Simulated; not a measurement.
An input for the program (GaS):

Contents of input.yaml:

```yaml
crystal:
  lattice:
    - [1.8018243468, 1.0402837716, 7.9893054913]
    - [-1.8018243468, 1.0402837716, 7.9893054913]
    - [0.0, -2.0805675433, 7.9893054913]
  atoms:
    - { symbol: Ga, position: [0.05082419, 0.05082419, 0.05082419] }
    - { symbol: Ga, position: [0.94917581, 0.94917581, 0.94917581] }
    - { symbol: S, position: [0.76194813, 0.76194813, 0.76194813] }
    - { symbol: S, position: [0.23805187, 0.23805187, 0.23805187] }
kpoints:
  mp_grid: { grid: [9, 9, 9] }
scf:
  occupations: { method: fixed }
hamiltonian:
  xc: pbe
  pseudopotentials: { kind: all_electron, datasets: crystal }
output: {}
dielectric: {}
```

Potentials or basis: all-electron PAW datasets made for the crystal.

Command:

```sh
$ dft run input.yaml --threads 2 --pin off --max-ram 6144MiB --backend cpu --events-out ev --progress --plain --runs-dir out
```

Question: How does this run end?

Answer: The run stopped without a result. It printed:

Output:

```text
[... 14 lines left out ...]
Error: memory limit exceeded: the `dfpt response` phase of `zone-centre response` needs 6.72 GiB against the run's memory maximum of 6.00 GiB; largest carriers: responses in the atomic spheres 4.56 GiB, field gradient transients 1.17 GiB, unmodelled-tail allowance 0.30 GiB, field vectors 0.22 GiB, ion tables 0.20 GiB; this run sums exchange and correlation at basis.xc_grid: 2, the cube of that many points for each of the dense grid. On files that bring a core charge, response scratch and ion tables hold fields on all of them; on others response scratch grows little with them; f_xc linearisation point stands on all of them where there is room: a lower basis.xc_grid, in every deck of a series, takes less, down to 1, the dense grid itself (not on a resume, whose deck is fixed; beside a core charge retained responses take more at 1), and moves the response's figures (dielectric, § Limitation
```

Run time: the run behind this (4 atoms in its input) lasted 0.72 s of wall time on 2 threads of AMD EPYC 7R43 (Zen 3). The host was shared, so the time is rough. The program was a development build.
